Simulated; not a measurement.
**InTe: what the smearing changes**

How much do the results for InTe depend on the smearing?

Method: DFT, PBE, all-electron LAPW, scalar-relativistic.

## Step 1: Starting point

The structure is cubic, space group Pm-3m (No. 221). Conventional cell: a = 3.610 Å, b = 3.610 Å, c = 3.610 Å, α = 90.00°, β = 90.00°, γ = 90.00°. In (site symmetry m-3m) is surrounded by 8 Te at 3.13 Å. Around Te (site symmetry m-3m) lie 8 In at 3.13 Å.

As a file:

```cif
data_structure
_symmetry_space_group_name_H-M 'P 1'
_symmetry_Int_Tables_number 1
_cell_length_a 3.6100
_cell_length_b 3.6100
_cell_length_c 3.6100
_cell_angle_alpha 90.000
_cell_angle_beta 90.000
_cell_angle_gamma 90.000
_cell_volume 47.05
loop_
_atom_site_label
_atom_site_type_symbol
_atom_site_fract_x
_atom_site_fract_y
_atom_site_fract_z
_atom_site_occupancy
In1 In 0.00000 0.00000 0.00000 1
Te1 Te 0.50000 0.50000 0.50000 1
```

The geometry is a database entry used as it stands. It may stem from high pressure or temperature, or be incomplete, so it serves as a test cell.

Atoms are numbered in the order of the input: In1, Te2.

## Step 2: With Gaussian smearing of 0.05 eV

Input file input.yaml:

```yaml
crystal:
  lattice:
    - [3.61, 0.0, 0.0]
    - [0.0, 3.61, 0.0]
    - [0.0, 0.0, 3.61]
  atoms:
    - { symbol: In, position: [0.0, 0.0, 0.0] }
    - { symbol: Te, position: [0.5, 0.5, 0.5] }
kpoints:
  mp_grid: { grid: [10, 10, 10] }
scf:
  occupations: { method: gaussian, width: 0.05 }
hamiltonian:
  xc: pbe
  pseudopotentials: { kind: all_electron, lapw: { basis_error: 0.0005 } }
output:
  forces: true
  stress: true
  eigenvalues: true
```

What it wrote (excerpt; [...] marks lines left out):

```text
LAPW: plane waves up to 7.368 Å⁻¹, error target 5.0e-4 eV per atom; small_component_spin mean_spin; In in spheres of 1.582 Å, 21 of its electrons in bands, Dirac shells []; Te in spheres of 1.544 Å, 24 of its electrons in bands, Dirac shells []
[...]
Pseudopotentials: kind: all_electron
Pseudopotential: In, LAPW, valence charge 21, Koelling and Harmon's equation, gaussian nucleus
Pseudopotential: Te, LAPW, valence charge 24, Koelling and Harmon's equation, gaussian nucleus
Functional definition: PBE
[...]
Crystal: 2 atoms, lattice volume = 47.046 Å³
Basis set: ecut = 206.86008635545812 eV, 305 PW (Γ), exchange–correlation at level 2
Bands: 27, of which v1, the nominal top of the filled ones, is band 23 counted from 1 (22 counted from 0)
Symmetry: 48 space group operations
Space group: Pm-3m (ITA 221), of the structure as read, at distance tolerance 3.6e-5 Å
k-points: 56 of 1000
[...]
SCF iter   1: F=—  HF=-344930.163732 eV  |F-HF|=—  |Δ(HF+E_count)|=         —  Δρ=1.22e-2  dr2=1.41e-1  ethr=3.13e-4  ⟨swp⟩=3.0  Hψ=9913  notcnv=0
[...]
SCF iter   9: F=-344930.094771 eV  HF=-344930.094771 eV  |F-HF|=7.51e-9  |Δ(HF+E_count)|=   1.47e-7  Δρ=6.95e-6  dr2=3.10e-8  ethr=3.76e-10  ⟨swp⟩=3.0  Hψ=4678  notcnv=0
[...]
SCF converged after 9 iterations
Free energy (F): -344930.094771 eV
[...]
E sigma→0 (E₀):  -344930.094139 eV
Entropy (-TS):   -0.001264 eV (-0.632 meV/atom)
Fermi energy:    16.397752 eV
[...]
--- Forces (eV/Å), atoms counted from 1 ---
  atom   1  In    -0.00000000     0.00000000     0.00000000
  atom   2  Te    -0.00000000     0.00000000     0.00000000
[...]
--- Stress (GPa, compression-positive) ---
       14.119802      -0.000000       0.000000
       -0.000000      14.119802       0.000000
        0.000000       0.000000      14.119802
  P = ⅓ Tr σ = 14.1198 GPa (141.198 kbar)
--- Band table (eV; the first three rows and the last of 56) ---
  k-point 0: bands = ["-143.1759", "-99.0727", "-93.2188", "-93.2188", "-93.2188", "-57.5601", "-57.5601", "-57.5601", "-20.5747", "-20.5747", "-20.5614", "-20.5614", "-20.5614", "1.6980", "1.6980", "1.8791", "1.8791", "1.8791", "2.7847", "13.9315", "14.6654", "14.6654", "14.6654", [...]
[...]
```

Run time: 9.3 s. Hardware: 1 thread, shared host.

This run gives: pressure 14.12 GPa; no gap.

## Step 3: With Fermi–Dirac smearing of 0.15 eV

input.yaml: that of step 2 with these lines changed.

```diff
@@ -11,3 +11,3 @@
 scf:
-  occupations: { method: gaussian, width: 0.05 }
+  occupations: { method: fermi_dirac, width: 0.15 }
 hamiltonian:
```

What it wrote (excerpt; [...] marks lines left out):

```text
LAPW: plane waves up to 7.368 Å⁻¹, error target 5.0e-4 eV per atom; small_component_spin mean_spin; In in spheres of 1.582 Å, 21 of its electrons in bands, Dirac shells []; Te in spheres of 1.544 Å, 24 of its electrons in bands, Dirac shells []
[...]
[... 4 set-up lines as earlier in the session ...]
[...]
Crystal: 2 atoms, lattice volume = 47.046 Å³
Basis set: ecut = 206.86008635545812 eV, 305 PW (Γ), exchange–correlation at level 2
Bands: 27, of which v1, the nominal top of the filled ones, is band 23 counted from 1 (22 counted from 0)
[... 2 set-up lines as earlier in the session ...]
k-points: 56 of 1000
[...]
SCF iter   1: F=—  HF=-344930.207601 eV  |F-HF|=—  |Δ(HF+E_count)|=         —  Δρ=1.17e-2  dr2=1.29e-1  ethr=2.86e-4  ⟨swp⟩=3.0  Hψ=9932  notcnv=0
[...]
SCF iter   9: F=-344930.141595 eV  HF=-344930.141595 eV  |F-HF|=4.25e-9  |Δ(HF+E_count)|=   5.19e-8  Δρ=5.16e-6  dr2=1.40e-8  ethr=4.28e-10  ⟨swp⟩=3.0  Hψ=4715  notcnv=0
[...]
SCF converged after 9 iterations
Free energy (F): -344930.141595 eV
[...]
E sigma→0 (E₀):  -344930.097676 eV
Entropy (-TS):   -0.087838 eV (-43.919 meV/atom)
Fermi energy:    16.425999 eV
[...]
--- Forces (eV/Å), atoms counted from 1 ---
  atom   1  In    -0.00000000     0.00000000     0.00000000
  atom   2  Te    -0.00000000     0.00000000    -0.00000000
[...]
--- Stress (GPa, compression-positive) ---
       13.953110       0.000000       0.000000
        0.000000      13.953110       0.000000
        0.000000       0.000000      13.953110
  P = ⅓ Tr σ = 13.9531 GPa (139.531 kbar)
--- Band table (eV; the first three rows and the last of 56) ---
[... band rows left out ...]
[...]
```

It took 9.6 s on 1 thread, shared host.

Result: pressure 13.95 GPa; no gap.

## Step 4: With Methfessel–Paxton smearing of 0.2 eV

input.yaml: that of step 3 with these lines changed.

```diff
@@ -11,3 +11,3 @@
 scf:
-  occupations: { method: fermi_dirac, width: 0.15 }
+  occupations: { method: methfessel_paxton, width: 0.2 }
 hamiltonian:
```

What it wrote (excerpt; [...] marks lines left out):

```text
LAPW: plane waves up to 7.368 Å⁻¹, error target 5.0e-4 eV per atom; small_component_spin mean_spin; In in spheres of 1.582 Å, 21 of its electrons in bands, Dirac shells []; Te in spheres of 1.544 Å, 24 of its electrons in bands, Dirac shells []
[...]
[... 4 set-up lines as earlier in the session ...]
[...]
Crystal: 2 atoms, lattice volume = 47.046 Å³
Basis set: ecut = 206.86008635545812 eV, 305 PW (Γ), exchange–correlation at level 2
Bands: 27, of which v1, the nominal top of the filled ones, is band 23 counted from 1 (22 counted from 0)
[... 2 set-up lines as earlier in the session ...]
k-points: 56 of 1000
[...]
SCF converged after 9 iterations
Stability not checked: this state was not tested for a lower state beside it, because cold or Methfessel-Paxton smearing, or corrected tetrahedra, fill the levels in a way that the test cannot read (fill_not_monotonic; see scf.lower_state_search)
Free energy (F): -344930.093717 eV
[...]
E sigma→0 (E₀):  -344930.093301 eV
Entropy (-TS):   -0.001664 eV (-0.832 meV/atom)
Fermi energy:    16.410781 eV
[...]
--- Forces (eV/Å), atoms counted from 1 ---
  atom   1  In     0.00000000     0.00000000     0.00000000
  atom   2  Te    -0.00000000     0.00000000    -0.00000000
[...]
--- Stress (GPa, compression-positive) ---
       13.990845       0.000000       0.000000
        0.000000      13.990845       0.000000
        0.000000       0.000000      13.990845
  P = ⅓ Tr σ = 13.9908 GPa (139.908 kbar)
--- Band table (eV; the first three rows and the last of 56) ---
[... band rows left out ...]
[...]
```

Run time: 9.9 s. Hardware: 1 thread, shared host.

This run gives: pressure 13.99 GPa; no gap.

## Step 5: With Fermi–Dirac smearing of 0.28 eV

input.yaml: that of step 4 with these lines changed.

```diff
@@ -11,3 +11,3 @@
 scf:
-  occupations: { method: methfessel_paxton, width: 0.2 }
+  occupations: { method: fermi_dirac, width: 0.28 }
 hamiltonian:
```

What it wrote (excerpt; [...] marks lines left out):

```text
LAPW: plane waves up to 7.368 Å⁻¹, error target 5.0e-4 eV per atom; small_component_spin mean_spin; In in spheres of 1.582 Å, 21 of its electrons in bands, Dirac shells []; Te in spheres of 1.544 Å, 24 of its electrons in bands, Dirac shells []
band count auto-derived: 29 (N_el = 45.0; filled up to band 23; 27 by the electrons, moments and atoms)
[...]
[... 4 set-up lines as earlier in the session ...]
[...]
Crystal: 2 atoms, lattice volume = 47.046 Å³
Basis set: ecut = 206.86008635545812 eV, 305 PW (Γ), exchange–correlation at level 2
Bands: 29, of which v1, the nominal top of the filled ones, is band 23 counted from 1 (22 counted from 0)
[... 2 set-up lines as earlier in the session ...]
k-points: 56 of 1000
[...]
SCF iter   1: F=—  HF=-344930.302342 eV  |F-HF|=—  |Δ(HF+E_count)|=         —  Δρ=1.11e-2  dr2=1.13e-1  ethr=2.52e-4  ⟨swp⟩=3.1  Hψ=10619  notcnv=0
[...]
SCF iter   9: F=-344930.241234 eV  HF=-344930.241234 eV  |F-HF|=4.13e-9  |Δ(HF+E_count)|=   4.66e-8  Δρ=4.86e-6  dr2=1.22e-8  ethr=3.83e-10  ⟨swp⟩=3.0  Hψ=4925  notcnv=0
[...]
SCF converged after 9 iterations
Free energy (F): -344930.241234 eV
[...]
E sigma→0 (E₀):  -344930.109004 eV
Entropy (-TS):   -0.264461 eV (-132.231 meV/atom)
Fermi energy:    16.452028 eV
[...]
--- Forces (eV/Å), atoms counted from 1 ---
  atom   1  In    -0.00000000     0.00000000    -0.00000000
  atom   2  Te    -0.00000000     0.00000000     0.00000000
[...]
--- Stress (GPa, compression-positive) ---
       14.092655       0.000000       0.000000
        0.000000      14.092655       0.000000
        0.000000       0.000000      14.092655
  P = ⅓ Tr σ = 14.0927 GPa (140.927 kbar)
--- Band table (eV; the first three rows and the last of 56) ---
[...]
```

It took 9.7 s on 1 thread, shared host.

This run gives: pressure 14.09 GPa; no gap.

## Step 6: With tetrahedron filling

input.yaml: that of step 5 with these lines changed.

```diff
@@ -11,3 +11,3 @@
 scf:
-  occupations: { method: fermi_dirac, width: 0.28 }
+  occupations: { method: tetrahedron }
 hamiltonian:
```

What it wrote (excerpt; [...] marks lines left out):

```text
Warning: output.forces, output.stress, relax.cell or npt_langevin: where a Kohn–Sham band that disperses or a degenerate level is filled in part under the method tetrahedron, the forces or the stress that this run publishes need not agree with its energy (scf.occupations.method in the [...]
LAPW: plane waves up to 7.368 Å⁻¹, error target 5.0e-4 eV per atom; small_component_spin mean_spin; In in spheres of 1.582 Å, 21 of its electrons in bands, Dirac shells []; Te in spheres of 1.544 Å, 24 of its electrons in bands, Dirac shells []
[...]
[... 4 set-up lines as earlier in the session ...]
[...]
davidson cushion auto → on  (no smearing: the cushion is to keep the highest requested band from converging to the state above it; pin scf.eigensolver.cushion to override)
Crystal: 2 atoms, lattice volume = 47.046 Å³
[...]
SCF iter   9: F=-344930.102650 eV  HF=-344930.102650 eV  |F-HF|=4.13e-9  |Δ(HF+E_count)|=   6.70e-6  Δρ=5.98e-6  dr2=1.99e-8  ethr=5.02e-10  ⟨swp⟩=3.0  Hψ=5101  notcnv=0
[...]
SCF converged after 9 iterations
Stability not checked: this state was not tested for a lower state beside it, because cold or Methfessel-Paxton smearing, or corrected tetrahedra, fill the levels in a way that the test cannot read (fill_not_monotonic; see scf.lower_state_search)
Free energy (F): -344930.102650 eV
[...]
E sigma→0 (E₀):  -344930.102650 eV
Entropy (-TS):   -0.000138 eV (-0.069 meV/atom)
Fermi energy:    16.446611 eV
[...]
--- Forces (eV/Å), atoms counted from 1 ---
  atom   1  In    -0.00000000     0.00000000     0.00000000
  atom   2  Te    -0.00000000     0.00000000    -0.00000000
[...]
--- Stress (GPa, compression-positive) ---
       13.952688       0.000000       0.000000
        0.000000      13.952688       0.000000
        0.000000       0.000000      13.952688
  P = ⅓ Tr σ = 13.9527 GPa (139.527 kbar)
--- Band table (eV; the first three rows and the last of 56) ---
[... band rows left out ...]
[...]
```

Wall time 8.7 s (1 thread, shared host).

## Step 7: All runs together

| smearing | energy from the first row (meV/atom) | SCF cycles, all passes | time |
| --- | --- | --- | --- |
| Gaussian smearing of 0.05 eV | 0.00 | 9 | 9.3 s |
| Fermi–Dirac smearing of 0.15 eV | -1.77 | 9 | 9.6 s |
| Methfessel–Paxton smearing of 0.2 eV | 0.42 | 9 | 9.9 s |
| Fermi–Dirac smearing of 0.28 eV | -7.43 | 9 | 9.7 s |
| tetrahedron filling | -4.26 | 9 | 8.7 s |

Energies are those extrapolated to zero smearing.

## Step 8: What came out

```
                                                                    quantity                                            value
largest change of energy from «Gaussian smearing of 0.05 eV» (zero smearing)  -7.4 meV/atom (Fermi–Dirac smearing of 0.28 eV)
                                          pressure, lowest to highest (LAPW)                               13.95 to 14.12 GPa
```

What this shows: Across the runs the energy spans 7.9 meV/atom. The pressure spans 0.17 GPa (LAPW, the tetrahedron run left out, since its derivatives are unreliable). Spin-orbit coupling is left out, though the cell holds Te; in elements this heavy it can shift bands and gaps by tenths of an eV.
